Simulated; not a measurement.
# LaNi2P2 (I4/mmm): further runs

The runs below take LaNi2P2 through relaxation of cell and atoms, with PBE.

Everything below comes from runs of the program. Logs are shortened: lines on timing, memory, paths and dates and some standing lists are left out, and cuts for length are marked.

### Step 1. Starting point

The structure is tetragonal, space group I4/mmm (No. 139). The conventional cell has a = 4.007 Å, b = 4.007 Å, c = 9.632 Å, α = 90.00°, β = 90.00°, γ = 90.00°. La (site symmetry 4/mmm) is surrounded by 8 P at 3.07 Å and 8 Ni at 3.13 Å. Ni (site symmetry -4m2) has 4 P at 2.34 Å as nearest neighbours. P (site symmetry 4mm) has 4 Ni at 2.34 Å and 1 P at 2.39 Å as nearest neighbours.

### Step 2. Relaxation of cell and atoms, PBE, collinear spin, ferromagnetic start, target pressure 5 GPa, at which the enthalpy is minimised

Input file input.yaml:

```yaml
crystal:
  lattice:
    - [-2.0035, 2.0035, 4.816]
    - [2.0035, -2.0035, 4.816]
    - [2.0035, 2.0035, -4.816]
  atoms:
    - { symbol: La, position: [0.0, 0.0, 0.0] }
    - { symbol: Ni, position: [0.25, 0.75, 0.5], spin: 1.0 }
    - { symbol: Ni, position: [0.75, 0.25, 0.5], spin: 1.0 }
    - { symbol: P, position: [0.624, 0.624, 0.0] }
    - { symbol: P, position: [0.376, 0.376, 0.0] }
hamiltonian:
  xc: pbe
  pseudopotentials: { kind: paw }
magnetization:
  spin_polarized: true
kpoints:
  mp_grid: { grid: [9, 9, 9] }
scf:
  occupations: { method: fermi_dirac, width: 0.05 }
output:
  forces: true
  stress: true
  eigenvalues: true
  write_density: true
  write_potential: true
  elf: true
  volumetric_format: npy
relax:
  f_tol: 0.01
  max_steps: 40
  cell: { stress_tol: 0.05, p_target: 5.0 }
```

Potentials or basis: built-in PAW.

The run is started by

```
> dft run input.yaml --threads 2 --pin off --max-ram 5632MiB --backend cpu --events-out ev --progress --plain --runs-dir out
```

What it wrote:

```text
Warning: RAYON_NUM_THREADS=2 ignored (pool sized by the plan → 2); use --threads N
Engine: dft, aarch64-unknown-linux-gnu
Pseudopotentials: kind: paw
Pseudopotential: La, paw, valence charge 11, recommended cutoff 420 eV (normal), La.paw
Pseudopotential: Ni, paw, valence charge 18, recommended cutoff 420 eV (normal), Ni.paw
Pseudopotential: P, paw, valence charge 5, recommended cutoff 420 eV (normal), P.paw
Functional definition: PBE
  parameter kappa = 0.804
  parameter beta = 0.06672455060314922
  exchange = pbe_x(kappa = kappa, mu = beta*pi^2/3)
  correlation = pbe_c(beta = beta)
Crystal: 5 atoms, lattice volume = 77.326 Å³
Basis set: ecut = 420 eV, 1493 PW (Γ), exchange–correlation on 80×80×80 points (8 copies of the dense FFT grid, shifted against one another)
Bands: 36, of which v1, the nominal top of the filled ones, is band 29 counted from 1 (28 counted from 0)
Symmetry: 16 space group operations
Space group: I4/mmm (ITA 139), of the structure as read, at distance tolerance 4.3e-5 Å
Magnetic group: BNS 139.531 (UNI 1191), of the structure as read, at distance tolerance 4.3e-5 Å
k-points: 75 of 729
Non-local potential: La, projectors of the file, l = 0: 3, l = 1: 2, l = 2: 2, l = 3: 3
Non-local potential: Ni, projectors of the file, l = 0: 3, l = 1: 2, l = 2: 3, l = 3: 1
Non-local potential: P, projectors of the file, l = 0: 2, l = 1: 2, l = 2: 2
PAW form: soft (Blöchl's): semilocal exchange-correlation on the pseudo side does not see the compensation charge
PAW one-centre angular grid: La, 590 points (default); XC on 64 Gauss nodes
PAW one-centre angular grid: Ni, 590 points (default); XC on 64 Gauss nodes
PAW one-centre angular grid: P, 110 points (default); XC on 64 Gauss nodes
Initial density: superposition of atomic densities (chi_scale 0.1, normalization cell, long waves kept (reshape's long-wave potential 0.00 eV rms))
Starting moments: Σ|m| = 2 μB on 2 of 5 sites
Initial wavefunctions: pseudopotential atomic-orbital guess
Functional: x = pbe(κ = 0.804, μ = 0.2195149727645171), c = pbe(β = 0.06672455060314922)
SCF iter   1: F=—  HF=-19448.491078 eV  |F-HF|=—  |Δ(HF+E_count)|=         —  Δρ=9.28e-2 (↑8.93e-2 ↓9.28e-2)  dr2=2.63e1  dr2_m=8.99e-2  M=1.730 μB ∫|m|=2.074 μB  β_m=0.30  ethr=3.10e-3  ⟨swp⟩=6.1  Hψ=20737  notcnv=0
Mixer restart at iter 1: flushing history
preconditioner: auto → Kerker (q_TF=auto, 2.593 Å⁻¹)  [metal: Δε(μ)=0.007 eV  Ē_g=7.067 eV  σ=0.050 eV  W_gap=0.04  n_scr=30 (ndim 8)  ℏωp=26.4 eV  f_vac=0.000  D(μ)=4.03/eV (n_scr^D=32)]
spin=Collinear: Kerker preconditioning applied to the charge; magnetization (m = ρ↑ − ρ↓) channel mixes plain (no charge-response kernel on spin).
SCF iter   2: F=—  HF=-19441.668848 eV  |F-HF|=—  |Δ(HF+E_count)|=    6.82e0  Δρ=4.24e-2 (↑2.02e-2 ↓4.24e-2)  dr2=1.41e0  dr2_m=1.71e-1  M=1.311 μB ∫|m|=1.607 μB  β_m=0.27  ethr=3.10e-3  ⟨swp⟩=4.0  Hψ=15077  notcnv=0
SCF iter   3: F=—  HF=-19442.839715 eV  |F-HF|=—  |Δ(HF+E_count)|=    1.17e0  Δρ=2.73e-2 (↑1.41e-2 ↓2.73e-2)  dr2=5.44e-1  dr2_m=1.96e-1  M=1.186 μB ∫|m|=1.503 μB  β_m=0.50  ethr=2.48e-3  ⟨swp⟩=2.0  Hψ=9226  notcnv=0  defer=203
SCF iter   4: F=—  HF=-19444.742287 eV  |F-HF|=—  |Δ(HF+E_count)|=    1.90e0  Δρ=4.73e-2 (↑6.65e-3 ↓4.73e-2)  dr2=1.31e0  dr2_m=3.79e-1  M=0.633 μB ∫|m|=0.938 μB  β_m=0.39  ethr=9.54e-4  ⟨swp⟩=3.1  Hψ=8682  notcnv=0  defer=204
SCF iter   5: F=—  HF=-19445.502827 eV  |F-HF|=—  |Δ(HF+E_count)|=   7.61e-1  Δρ=2.03e-2 (↑1.33e-2 ↓2.03e-2)  dr2=7.54e-2  dr2_m=1.89e-1  M=0.460 μB ∫|m|=0.677 μB  β_m=0.52  ethr=9.54e-4  ⟨swp⟩=3.4  Hψ=9176  notcnv=0  defer=206
SCF iter   6: F=—  HF=-19445.932978 eV  |F-HF|=—  |Δ(HF+E_count)|=         —  Δρ=1.90e-2 (↑1.90e-2 ↓5.06e-3)  dr2=2.66e-1  dr2_m=5.24e-2  M=0.019 μB ∫|m|=0.104 μB  β_m=0.77  ethr=1.32e-4  ⟨swp⟩=3.6  Hψ=12631  notcnv=0  defer=261
Mixer restart at iter 6: flushing history
SCF iter   7: F=—  HF=-19445.973813 eV  |F-HF|=—  |Δ(HF+E_count)|=   4.08e-2  Δρ=2.20e-2 (↑1.48e-2 ↓2.20e-2)  dr2=6.32e-1  dr2_m=9.81e-3  M=0.006 μB ∫|m|=0.046 μB  β_m=0.51  ethr=1.32e-4  ⟨swp⟩=3.8  Hψ=12431  notcnv=0  defer=257
SCF iter   8: F=—  HF=-19445.891739 eV  |F-HF|=—  |Δ(HF+E_count)|=   8.21e-2  Δρ=5.58e-3 (↑5.58e-3 ↓2.05e-3)  dr2=1.19e-2  dr2_m=8.96e-3  M=0.007 μB ∫|m|=0.048 μB  β_m=0.62  ethr=1.32e-4  ⟨swp⟩=3.2  Hψ=12211  notcnv=0  defer=264
SCF iter   9: F=—  HF=-19445.890198 eV  |F-HF|=—  |Δ(HF+E_count)|=   1.54e-3  Δρ=2.64e-3 (↑1.08e-3 ↓2.64e-3)  dr2=7.93e-3  dr2_m=4.34e-4  M=0.001 μB ∫|m|=0.015 μB  β_m=0.81  ethr=2.09e-5  ⟨swp⟩=2.2  Hψ=8223  notcnv=0  defer=266
SCF iter  10: F=—  HF=-19445.890595 eV  |F-HF|=—  |Δ(HF+E_count)|=   3.97e-4  Δρ=6.16e-4 (↑1.37e-4 ↓6.16e-4)  dr2=3.28e-4  dr2_m=4.45e-5  M=0.001 μB ∫|m|=0.005 μB  β_m=0.74  ethr=1.39e-5  ⟨swp⟩=2.1  Hψ=7448  notcnv=0  defer=266
SCF iter  11: F=—  HF=-19445.890490 eV  |F-HF|=—  |Δ(HF+E_count)|=   1.05e-4  Δρ=2.41e-4 (↑2.41e-4 ↓9.99e-5)  dr2=5.93e-5  dr2_m=3.80e-6  M=0.000 μB ∫|m|=0.002 μB  β_m=0.87  ethr=5.76e-7  ⟨swp⟩=2.0  Hψ=9481  notcnv=0  defer=264
SCF iter  12: F=—  HF=-19445.890513 eV  |F-HF|=—  |Δ(HF+E_count)|=   2.28e-5  Δρ=8.29e-5 (↑8.29e-5 ↓3.98e-5)  dr2=7.87e-6  dr2_m=3.53e-7  M=0.000 μB ∫|m|=0.001 μB  β_m=0.91  ethr=1.04e-7  ⟨swp⟩=2.0  Hψ=7285  notcnv=0  defer=264
[... 89 lines left out ...]
SCF iter   3: F=—  HF=-19445.891560 eV  |F-HF|=—  |Δ(HF+E_count)|=   5.80e-7  Δρ=3.79e-6 (↑3.79e-6 ↓3.79e-6)  dr2=1.86e-8  dr2_m=7.86e-15  M=-0.000 μB ∫|m|=0.000 μB  β_m=0.53  ethr=2.30e-10  ⟨swp⟩=2.0  Hψ=9696  notcnv=0
SCF iter   4: F=—  HF=-19445.891560 eV  |F-HF|=—  |Δ(HF+E_count)|=   9.77e-8  Δρ=7.27e-6 (↑7.27e-6 ↓7.27e-6)  dr2=1.23e-7  dr2_m=3.58e-15  M=-0.000 μB ∫|m|=0.000 μB  β_m=0.61  ethr=3.26e-11  ⟨swp⟩=2.0  Hψ=9720  notcnv=0  recentre
SCF iter   5: F=—  HF=-19445.891560 eV  |F-HF|=—  |Δ(HF+E_count)|=   2.69e-7  Δρ=4.51e-6 (↑4.51e-6 ↓4.51e-6)  dr2=6.74e-8  dr2_m=1.44e-15  M=-0.000 μB ∫|m|=0.000 μB  β_m=0.80  ethr=3.26e-11  ⟨swp⟩=2.0  Hψ=9645  notcnv=0
SCF iter   6: F=—  HF=-19445.891561 eV  |F-HF|=—  |Δ(HF+E_count)|=   2.86e-7  Δρ=3.00e-6 (↑3.00e-6 ↓3.00e-6)  dr2=1.88e-8  dr2_m=1.46e-14  M=0.000 μB ∫|m|=0.000 μB  β_m=0.65  ethr=3.26e-11  ⟨swp⟩=2.0  Hψ=8356  notcnv=0
SCF iter   7: F=—  HF=-19445.891561 eV  |F-HF|=—  |Δ(HF+E_count)|=   1.33e-7  Δρ=1.89e-6 (↑1.89e-6 ↓1.89e-6)  dr2=8.50e-9  dr2_m=3.75e-15  M=0.000 μB ∫|m|=0.000 μB  β_m=0.82  ethr=3.26e-11  ⟨swp⟩=2.0  Hψ=7780  notcnv=0
SCF iter   8: F=—  HF=-19445.891561 eV  |F-HF|=—  |Δ(HF+E_count)|=   3.62e-8  Δρ=2.84e-7 (↑2.84e-7 ↓2.84e-7)  dr2=1.93e-10  dr2_m=2.59e-16  M=0.000 μB ∫|m|=0.000 μB  β_m=0.89  ethr=1.49e-11  ⟨swp⟩=2.5  Hψ=10068  notcnv=0
SCF iter   9: F=—  HF=-19445.891561 eV  |F-HF|=—  |Δ(HF+E_count)|=   1.04e-9  Δρ=3.61e-8 (↑3.59e-8 ↓3.61e-8)  dr2=2.88e-12  dr2_m=2.19e-17  M=0.000 μB ∫|m|=0.000 μB  β_m=0.95  ethr=1.00e-12  ⟨swp⟩=2.0  Hψ=8205  notcnv=0
SCF iter  10: F=-19445.891561 eV  HF=-19445.891561 eV  |F-HF|=3.64e-12  |Δ(HF+E_count)|=  7.28e-12  Δρ=9.01e-9 (↑8.93e-9 ↓9.01e-9)  dr2=2.11e-13  dr2_m=1.46e-18  M=0.000 μB ∫|m|=0.000 μB  ethr=1.00e-12  ⟨swp⟩=5.1  Hψ=24973  notcnv=0
the starting moments were not kept: the SCF closed with an absolute magnetisation of 1.8e-9 μB, where they sum to 2 μB in size (2 sites). That is at most 0.1 of that sum. Measured as dr2_m measures the in/out step, that magnetisation stands 9.2e-19 eV from none, at or under the dr2_threshold of 5.0e-11 eV: it is no larger than a step whose dr2_m would equal this threshold.
SCF 7 converged in 10 iterations: F = -19445.891561 eV  dr2 = 2.11e-13
relax step   7: F+E_penalty+E_count = -19445.89156093 eV  Δ(F+E_penalty+E_count) = +5.000e-4 eV  max|allowed force component| = 2.906e-4 eV/Å  Δτ_max = 0.0000 Å  P = +5.002 GPa  Ω = 74.830 Å³  stress off target by 2.65e-3 GPa  SCF on the basis re-selected at this cell (its energy is not comparable with the rows above)  (10 SCF iters)
basis re-selected at this cell: Δ(F+E_penalty+E_count) = +5.000e-4 eV, ΔP = +0.004 GPa vs the last step (what re-selecting the basis moved, of the pressure what is left beyond the Pulay correction that the steps carried, after the strain that the cell walked since its last selection, with what the two solves' SCF thresholds leave and, on support functions, any second-order correction that the steps lacked; it is no measure of the basis error at this ecutwfc). This SCF's stress stands 2.65e-3 GPa from its target on what of the cell is left free (relax.cell.stress_tol is 5.00e-2 GPa) and its largest allowed force component is 2.91e-4 eV/Å (relax.f_tol is 1.00e-2 eV/Å): within both
SCF converged after 10 iterations
Magnetization: 0.0000 μB (28.5000 up, 28.5000 down)
Absolute magnetization: 0.0000 μB (∫|ρ↑−ρ↓|, with the PAW one-centre terms)
Spin contamination: 0.0000 ħ² per cell (⟨S²⟩ above its minimum at these occupations)
Per-site moments (μB) at R_I (Å): [(-9.788627885795047e-11, 1.263588748740811), (2.9457088393756856e-10, 0.945868071126673), (2.9457093393484663e-10, 0.945868071126673), (1.1535903171553873e-10, 0.945868071126673), (1.1535902967989173e-10, 0.9458680711266734)]
Free energy (F): -19445.891561 eV
Harris-Foulkes:  -19445.891561 eV  (|F-HF|=3.64e-12)
Internal energy: -19445.877571 eV  (E = F + TS)
E sigma→0 (E₀):  -19445.884566 eV
Entropy (-TS):   -0.013990 eV (-2.798 meV/atom)
Fermi energy:    15.413531 eV
--- Per-component energies (eV) ---
  E_band       = -589.543331
  E_kinetic    = 912.836067
  E_local      = -9863.534034  (includes V_loc(G=0)·N_el)
  E_nonlocal   = 1439.102430
  E_hartree    = 4279.803796
  E_xc         = -438.122316
  E_vxc        = -496.290908  (∫ρ·V_xc dr)
  E_paw        = -9821.197659  (= ΣΔE_a)
  E_vpaw       = -1141.265420  (= ΣTr[D̂ρ^β])
  E_aug_tail   = 0.001000  (compensation charges beyond the density's cutoff)
  E_ewald      = -5954.766854
  E_smearing   = -0.013990  (= −TS)
  E_closure    = -0.000000  (closes the sum)
  Σ components = -19445.891561   (vs F -19445.891561, Δ=0.00e0)
--- Forces (eV/Å), atoms counted from 1 ---
  atom   1  La     0.00000000     0.00000000     0.00000000
  atom   2  Ni    -0.00000000     0.00000000     0.00000000
  atom   3  Ni     0.00000000     0.00000000     0.00000000
  atom   4  P     -0.00000000     0.00000000     0.00029063
  atom   5  P      0.00000000    -0.00000000    -0.00029063
  max |Σ_I F_I| component: 6.94e-18 eV/Å
--- Stress (GPa, compression-positive) ---
        5.002649       0.000000       0.000000
        0.000000       5.002649       0.000000
        0.000000       0.000000       5.001639
  P = ⅓ Tr σ = 5.0023 GPa (50.023 kbar)
--- Band table (eV; the first three rows and the last of 150) ---
  k-point 0 ↑: bands = ["-87.9488", "-87.9447", "-48.4308", "-48.4253", "-48.3489", "-48.3489", "-48.3203", "-48.3203", "-16.6162", "-0.6718", "-0.3504", "-0.3504", "2.1009", "5.5639", "8.1905", "11.2616", "11.2616", "11.5730", "11.5730", "12.1814", "12.6125", "13.2950", "13.4613", "13.6983", "13.6983", "13.8048", "14.2502", "14.5196", "15.5614", "15.5614", "17.1785", "18.1067", "18.2816", "18.3688", "18.3688", "18.5317"]
  k-point 1 ↑: bands = ["-87.9486", "-87.9450", "-48.4305", "-48.4256", "-48.3493", "-48.3453", "-48.3240", "-48.3200", "-16.6053", "-0.6452", "-0.5620", "-0.4156", "2.4767", "5.4628", "8.3879", "10.7659", "11.0694", "11.3058", "11.7006", "12.3131", "12.7757", "13.2816", "13.4087", "13.6373", "13.6587", "13.6663", "14.2598", "14.6166", "15.0508", "16.0772", "17.5683", "18.0840", "18.3001", "18.3273", "18.3316", "18.3734"]
  k-point 2 ↑: bands = ["-87.9480", "-87.9456", "-48.4297", "-48.4264", "-48.3502", "-48.3360", "-48.3334", "-48.3192", "-16.5780", "-0.8630", "-0.5853", "-0.5760", "3.1170", "5.2906", "8.5922", "10.1272", "10.2751", "11.4426", "11.9034", "12.4901", "12.9873", "13.2166", "13.2323", "13.4569", "13.5211", "13.6040", "14.3119", "14.6982", "14.7277", "17.1480", "17.7351", "18.0803", "18.0946", "18.1872", "18.2178", "18.2828"]
  k-point 74 ↓: bands = ["-87.9487", "-87.9448", "-48.4307", "-48.4255", "-48.3481", "-48.3480", "-48.3212", "-48.3212", "-16.6057", "-0.9974", "-0.4969", "-0.3415", "3.2993", "4.2827", "9.8365", "11.0810", "11.1429", "11.1825", "11.3563", "12.1268", "12.2480", "12.5370", "13.8051", "13.8233", "14.0249", "14.6271", "14.8731", "15.6816", "16.2190", "16.7300", "17.1784", "17.2706", "17.4545", "17.8274", "18.1459", "18.2424"]
--- Relaxed structure (6 steps of the walk, 6 accepted, 1 SCFs on fresh bases) ---
  F+E_penalty+E_count = -19445.89156093 eV   max|allowed force component| = 2.906e-4 eV/Å   (the final SCF, on the basis selected at the relaxed cell)
  cell:  # Å, volume = 74.8299 Å³
    - [-1.9849902754793516, 1.9849902754793516, 4.747863175221432]
    - [1.9849902754793516, -1.9849902754793516, 4.747863175221432]
    - [1.9849902754793516, 1.9849902754793516, -4.747863175221432]
  atoms:
    - { symbol: La, position: [-3.6020005730415335e-20, -3.602000573041534e-20, 8.148373119151453e-36] }
    - { symbol: Ni, position: [0.25, 0.75, 0.5] }
    - { symbol: Ni, position: [0.75, 0.25, 0.5] }
    - { symbol: P, position: [0.6291117398886702, 0.6291117398886702, -8.472810570130718e-37] }
    - { symbol: P, position: [0.37088826011133, 0.37088826011133, 1.1104970932912273e-35] }
```

Run time: 2.5 min. Hardware: 2 threads of Arm Neoverse V1, shared host; peak memory 0.65 GiB.

What came out:

* Free energy: -19445.8916 eV
* Relaxed volume: 14.97 Å³/atom
* Relaxed cell: a = 5.516 Å, b = 5.516 Å, c = 5.516 Å, α = 137.81°, β = 137.81°, γ = 61.19°
* Space group after relaxing (to 0.05 Å): I4/mmm (No. 139)
* Energy change on relaxing (the enthalpy is what falls): -0.2 meV/atom
* Ionic steps: 7
* Pressure after relaxing: 5.0 GPa
* Band gap on the k mesh: none (metal or under the smearing width)
* Net moment: 0.00 μB per cell
* Absolute moment: 0.00 μB per cell

The path:
```csv
step,energy change (eV),largest force (eV/Å),volume (Å³)
1,0.0000,0.6715,77.33
2,0.0077,0.4093,75.00
3,0.0147,0.1895,74.49
4,0.0001,0.0328,74.79
5,-0.0007,0.0036,74.80
6,-0.0015,0.0004,74.83
7,-0.0010,0.0003,74.83
```

Final structure:
```
La Ni P
1.0
    -1.98499    1.98499    4.74786
     1.98499   -1.98499    4.74786
     1.98499    1.98499   -4.74786
La Ni P
1 2 2
Direct
  0.00000 0.00000 0.00000
  0.25000 0.75000 0.50000
  0.75000 0.25000 0.50000
  0.62911 0.62911 0.00000
  0.37089 0.37089 0.00000
```

Levels at points of the mesh, in eV from the Fermi level:
Spin up:
| k point | band 25 | band 26 | band 27 | band 28 | band 29 | band 30 | band 31 | band 32 | band 33 | band 34 |
| --- | --- | --- | --- | --- | --- | --- | --- | --- | --- | --- |
| (0.00, 0.00, 0.00) | -1.72 | -1.61 | -1.16 | -0.89 | 0.15 | 0.15 | 1.76 | 2.69 | 2.87 | 2.96 |
Spin down:
```csv
k point,band 25,band 26,band 27,band 28,band 29,band 30,band 31,band 32,band 33,band 34
"(0.00, 0.00, 0.00)",-1.72,-1.61,-1.16,-0.89,0.15,0.15,1.76,2.69,2.87,2.96
```

Caveat: the plane-wave basis is chosen anew once the cell has moved, so the energies of steps on either side of that aren't comparable; the starting moments weren't kept.

(Continued in part 2 of 2.)
